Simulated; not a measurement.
# MnAu (Pm-3m): settings compared, part 2 of 3

Earlier steps stand in the parts before.

## 3. Band structure, r2SCAN, non-collinear spin, ferromagnetic start, spin-orbit coupling

input.yaml

```yaml
crystal:
  lattice:
    - [3.20775807, 0.0, 0.0]
    - [0.0, 3.20775807, 0.0]
    - [0.0, 0.0, 3.20775807]
  atoms:
    - { symbol: Au, position: [0.0, 0.0, 0.0] }
    - { symbol: Mn, position: [0.5, 0.5, 0.5], spin: 4.0, spin_axis: [0.0, 0.0, 4.0] }
hamiltonian:
  xc: r2scan
  pseudopotentials: { kind: paw_fr }
magnetization:
  noncollinear: true
  spin_orbit: true
kpoints:
  mp_grid: { grid: [6, 6, 6] }
  band_path:
    path:
      - [[0.0, 0.0, 0.0], [0.0, 0.5, 0.0], [0.5, 0.5, 0.0], [0.0, 0.0, 0.0], [0.5, 0.5, 0.5], [0.0, 0.5, 0.0]]
      - [[0.5, 0.5, 0.0], [0.5, 0.5, 0.5]]
    npoints: 14
scf:
  occupations: { method: fermi_dirac, width: 0.05 }
  n_extra_bands: 6
output:
  forces: true
  stress: true
  eigenvalues: true
  fatbands: true
  write_density: true
  write_potential: true
  elf: true
  volumetric_format: npy
```

Potentials or basis: built-in PAW.

Started as:

```console
$ dft run input.yaml --threads 2 --pin off --max-ram 5632MiB --backend cpu --events-out ev --progress --plain --runs-dir out
```

The program printed:

```text
Warning: RAYON_NUM_THREADS=2 ignored (pool sized by the plan → 2); use --threads N
scf.n_extra_bands = 6 over 34 filled bands (N_el = 34.0): the run solves 40 bands
Engine: dft, x86_64-unknown-linux-gnu
Pseudopotentials: kind: paw_fr
Pseudopotential: Au, paw_fr, valence charge 19, recommended cutoff 500 eV (meta_gga), Au.paw#standard-fr
Pseudopotential: Mn, paw_fr, valence charge 15, recommended cutoff 500 eV (meta_gga), Mn.paw#standard-fr
Functional definition: r2SCAN
  parameter k0 = 0.174
  parameter k1 = 0.065
  parameter a1 = 4.9479
  exchange = r2scan_x(k0 = k0, k1 = k1, a1 = a1)
  correlation = r2scan_c
Crystal: 2 atoms, lattice volume = 33.007 Å³
Basis set: ecut = 500 eV, 847 PW (Γ), exchange–correlation on 96×96×96 points (64 copies of the dense FFT grid, shifted against one another)
Bands: 40, of which v1, the nominal top of the filled ones, is band 34 counted from 1 (33 counted from 0)
Symmetry: 8 space group operations + 8 with time reversal
Magnetic group: BNS 123.345 (UNI 1005), of the structure as read, at distance tolerance 3.2e-5 Å
k-points: 40 of 216 (time reversal used)
Projection manifold: j_resolved (fully-relativistic pseudo-atomic orbitals)
Non-local potential: Au, projectors of the file, l = 0: 3, l = 1: 4, l = 2: 4, l = 3: 2
Non-local potential: Mn, projectors of the file, l = 0: 3, l = 1: 4, l = 2: 6, l = 3: 2
PAW form: soft (Blöchl's): semilocal exchange-correlation on the pseudo side does not see the compensation charge
PAW frozen core: Au, regenerated for the run's functional (the file was generated under x = pbe(κ = 0.804, μ = 0.2195149727645171), c = pbe(β = 0.06672455060314922))
PAW frozen core: Mn, regenerated for the run's functional (the file was generated under x = pbe(κ = 0.804, μ = 0.2195149727645171), c = pbe(β = 0.06672455060314922))
PAW one-centre angular grid: Au, 590 points (default); XC on 160 Gauss nodes
PAW one-centre angular grid: Mn, 590 points (default); XC on 224 Gauss nodes
Initial density: superposition of atomic densities (chi_scale 0.1, normalization cell, long waves kept (reshape's long-wave potential 0.00 eV rms))
Starting moments: Σ|m| = 4 μB on 1 of 2 sites
Initial wavefunctions: pseudopotential atomic-orbital guess
Functional: x = r2scan, c = r2scan; τ floored in thin density (d = 2e-4 eV/Å³)
SCF iter   1: F=—  HF=-17056.547468 eV  |F-HF|=—  |Δ(HF+E_count)|=         —  Δρ=7.19e-1  dr2=2.37e2  dr2_τ=1.71e0  dr2_m=1.11e1  ethr=3.10e-3  |M|=8.78e-1 ∫|m|=9.60e-1 μB  |m|>n=0.0e0 m-floor=0.0e0 τ_xc=0.0e0  β_m=1.00  ⟨swp⟩=7.4  Hψ=7465  notcnv=0
preconditioner: auto → none  [metal: Δε(μ)=0.038 eV  Ē_g=5.249 eV  σ=0.050 eV  W_gap=0.19  n_scr=6 (ndim 8)  ℏωp=27.4 eV  f_vac=0.000  D(μ)=2.63/eV (n_scr^D=26)  sad-step TF]
[... 12 lines left out ...]
SCF iter  12: F=—  HF=-17042.012502 eV  |F-HF|=—  |Δ(HF+E_count)|=   8.59e-5  Δρ=1.44e-4  dr2=1.66e-6  dr2_τ=7.96e-8  dr2_m=8.61e-8  ethr=1.50e-8  |M|=4.40e0 ∫|m|=4.59e0 μB  |m|>n=0.0e0 m-floor=0.0e0 τ_xc=2.6e-3  β_m=1.20  ⟨swp⟩=2.2  Hψ=2904  notcnv=0  defer=14  κ⁻¹=8.7e-7(r=8)
SCF iter  13: F=—  HF=-17042.012524 eV  |F-HF|=—  |Δ(HF+E_count)|=   2.20e-5  Δρ=1.33e-4  dr2=2.65e-7  dr2_τ=3.05e-8  dr2_m=1.33e-6  ethr=4.89e-9  |M|=4.40e0 ∫|m|=4.59e0 μB  |m|>n=0.0e0 m-floor=0.0e0 τ_xc=2.5e-3  β_m=1.20  ⟨swp⟩=2.0  Hψ=2969  notcnv=0  defer=14  κ⁻¹=1.4e-6(r=8)
SCF iter  14: F=—  HF=-17042.012527 eV  |F-HF|=—  |Δ(HF+E_count)|=   3.49e-6  Δρ=2.07e-5  dr2=3.56e-8  dr2_τ=2.38e-9  dr2_m=3.26e-8  ethr=2.94e-10  |M|=4.40e0 ∫|m|=4.59e0 μB  |m|>n=0.0e0 m-floor=0.0e0 τ_xc=2.5e-3  β_m=1.20  ⟨swp⟩=11.6  Hψ=13807  notcnv=0  κ⁻¹=1.7e-5(r=8)
SCF iter  15: F=—  HF=-17042.012527 eV  |F-HF|=—  |Δ(HF+E_count)|=   3.28e-8  Δρ=1.62e-5  dr2=3.08e-8  dr2_τ=9.59e-10  dr2_m=2.01e-8  ethr=1.05e-10  |M|=4.40e0 ∫|m|=4.59e0 μB  |m|>n=0.0e0 m-floor=0.0e0 τ_xc=2.5e-3  β_m=1.20  ⟨swp⟩=7.4  Hψ=9626  notcnv=0  κ⁻¹=1.1e-6(r=8)
SCF iter  16: F=-17042.012528 eV  HF=-17042.012528 eV  |F-HF|=1.55e-8  |Δ(HF+E_count)|=   7.31e-7  Δρ=1.06e-5  dr2=9.73e-10  dr2_τ=3.43e-10  dr2_m=8.46e-9  ethr=9.06e-11  |M|=4.40e0 ∫|m|=4.59e0 μB  |m|>n=0.0e0 m-floor=0.0e0 τ_xc=2.5e-3  ⟨swp⟩=9.2  Hψ=11574  notcnv=0
SCF 1 converged in 16 iterations: F = -17042.012528 eV  dr2 = 9.73e-10
  Residual-converged pass: ⟨swp⟩=1.0  Hψ=1760  notcnv=0  max |occ|·‖R‖ = 7.0e-9 eV (tolerance 1.0e-8 eV)  dr2=9.73e-10  dr2_τ=3.43e-10  dr2_m=8.46e-9  dr2_onsite=4.76e-9  max |Δocc| = 1.2e-10
NSCF: frozen V_eff on 86 k-points
SCF converged after 16 iterations
Stability not checked: this state was not tested for a lower state beside it, because the mixer in use, unlike msr1, does not test its closes by its own steps (another_mixer; see scf.mixing.algorithm and scf.lower_state_search)
Magnetization: |M| = 4.4006 μB,  M = (-0.0000, +0.0000, +4.4006) μB
Absolute magnetization: 4.5884 μB (∫|m|, with the PAW one-centre terms)
  site 0: m = (+0.0000, +0.0000, +0.0966) μB, |m| = 0.0966 μB  (R = 1.15 Å)
  site 1: m = (+0.0000, -0.0000, +4.2248) μB, |m| = 4.2248 μB  (R = 1.15 Å)
Free energy (F): -17042.012528 eV
Harris-Foulkes:  -17042.012528 eV  (|F-HF|=1.55e-8)
Internal energy: -17042.001582 eV  (E = F + TS)
E sigma→0 (E₀):  -17042.007055 eV
Entropy (-TS):   -0.010945 eV (-5.473 meV/atom)
Fermi energy:    17.659928 eV
--- Per-component energies (eV) ---
  E_band       = -526.829053
  E_kinetic    = 904.163606
  E_local      = -3708.382219  (includes V_loc(G=0)·N_el)
  E_nonlocal   = 312.270699
  E_hartree    = 1545.694961
  E_xc         = -326.868140
  E_vxc        = -467.642902  (∫ρ·V_xc dr)
  E_paw        = -11010.597022  (= ΣΔE_a)
  E_vpaw       = -691.152088  (= ΣTr[D̂ρ^β])
  E_aug_tail   = 0.000716  (compensation charges beyond the density's cutoff)
  E_vtau       = 32.523185  (kinetic-family band-sum trace: ∫τ·v_τ [+ j·A + Jᵃ·Aᵃ] dr)
  E_ewald      = -4757.807373
  E_core_change = -0.476811  (= ΣΔE_core)
  E_smearing   = -0.010945  (= −TS)
  E_closure    = 0.000000  (closes the sum)
  Σ components = -17042.012528   (vs F -17042.012528, Δ=0.00e0)
--- Forces (eV/Å), atoms counted from 1 ---
  atom   1  Au     0.00000000     0.00000000     0.00000000
  atom   2  Mn     0.00000000    -0.00000000     0.00000000
  max |Σ_I F_I| component: 1.13e-17 eV/Å
--- Stress (GPa, compression-positive) ---
        0.463653       0.000000       0.000000
        0.000000       0.463653       0.000000
        0.000000       0.000000       0.374552
  P = ⅓ Tr σ = 0.4340 GPa (4.340 kbar)
--- Band table (eV; the first three rows and the last of 40) ---
  k-point 0: bands = ["-90.6363", "-90.5162", "-67.8856", "-62.0085", "-53.5889", "-53.5417", "-37.2939", "-37.2414", "-37.1879", "-37.1339", "-35.8403", "-35.4250", "-34.9406", "-29.8558", "-29.4511", "-29.0924", "7.7407", "7.9354", "10.5225", "10.5306", "10.8706", "10.8898", "12.5605", "12.6254", "12.8122", "12.9272", "13.4828", "13.6466", "14.4601", "14.4994", "15.1629", "15.3296", "15.4406", "19.0535", "19.0568", "20.1022", "20.1540", "20.1989", "22.9382", "23.0642"]
  k-point 1: bands = ["-90.6361", "-90.5159", "-67.8853", "-62.0080", "-53.5899", "-53.5427", "-37.2921", "-37.2484", "-37.1956", "-37.1326", "-35.8404", "-35.4317", "-34.9412", "-29.8556", "-29.4594", "-29.0923", "8.2318", "8.4241", "10.6786", "10.7680", "10.9854", "11.0826", "12.6296", "12.6542", "12.8052", "12.8136", "13.5366", "13.5445", "14.2552", "14.5626", "14.7937", "15.0517", "15.1662", "18.8403", "18.9307", "19.5232", "19.7045", "20.0502", "21.1693", "22.1232"]
  k-point 2: bands = ["-90.6357", "-90.5155", "-67.8846", "-62.0072", "-53.5919", "-53.5447", "-37.2885", "-37.2623", "-37.2110", "-37.1301", "-35.8406", "-35.4450", "-34.9424", "-29.8552", "-29.4761", "-29.0920", "9.4723", "9.5880", "11.0459", "11.1813", "11.3310", "11.6397", "12.5702", "12.7696", "12.8174", "12.8405", "13.4860", "13.6720", "13.7637", "14.1740", "14.3656", "14.7411", "14.7586", "17.2580", "17.6225", "18.3892", "18.9026", "19.0435", "19.8395", "20.7493"]
  k-point 39: bands = ["-90.6339", "-90.5136", "-67.8812", "-62.0030", "-53.6010", "-53.5541", "-37.3303", "-37.2792", "-37.2272", "-37.1752", "-35.8612", "-35.4477", "-34.9653", "-29.8815", "-29.4782", "-29.1207", "10.8642", "10.8911", "10.9349", "10.9678", "11.7587", "11.8009", "13.0089", "13.0848", "13.1745", "14.2993", "14.3037", "14.4201", "14.4261", "14.7087", "14.7104", "16.1435", "16.3996", "16.6672", "20.5686", "20.5701", "20.6234", "20.7981", "22.2288", "22.6656"]
```

Run time: 1.7 min. Hardware: 2 threads of Intel Xeon at 2.50GHz (Skylake/Cascade Lake), shared host; peak memory 0.62 GiB.

Results:

| Item | Value |
| --- | --- |
| Free energy | -17042.0125 eV |
| Pressure | 0.4 GPa |
| Band gap on the k mesh | none (metal or under the smearing width) |
| Net moment | 4.40 μB per cell |
| Absolute moment | 4.59 μB per cell |

Stress tensor (GPa, compression positive):
```
0.46 0.00 0.00
0.00 0.46 0.00
0.00 0.00 0.37
```

Levels at the corners of the path, in eV from the Fermi level:
```csv
point,band 30,band 31,band 32,band 33,band 34,band 35,band 36,band 37,band 38,band 39
Γ,-3.16,-2.50,-2.33,-2.22,1.39,1.40,2.44,2.49,2.54,5.28
X,-3.69,-3.68,-3.21,-2.45,-2.36,-2.16,0.49,1.05,1.05,2.07
M,-2.36,-1.96,-1.66,-1.49,-1.43,-0.97,-0.64,1.74,1.99,2.49
Γ,-3.16,-2.50,-2.33,-2.22,1.39,1.40,2.44,2.49,2.54,5.28
R,-2.95,-2.95,-1.52,-1.26,-0.99,2.91,2.91,2.96,3.14,4.57
X,-3.69,-3.68,-3.21,-2.45,-2.36,-2.16,0.49,1.05,1.05,2.07
M,-2.36,-1.96,-1.66,-1.49,-1.43,-0.97,-0.64,1.74,1.99,2.49
R,-2.95,-2.95,-1.52,-1.26,-0.99,2.91,2.91,2.96,3.14,4.57
```

Moments on the atoms (μB; x, y, z):
```
Au  0.00 0.00 0.13
Mn  0.00 0.00 3.93
```

Caveat: the magnetic or orbital state may not be the lowest; the PAW data sets come from PBE, with cores solved anew for the run's functional, which leaves a small shift of forces and pressure.

(Part 2 of 3 ends here.)
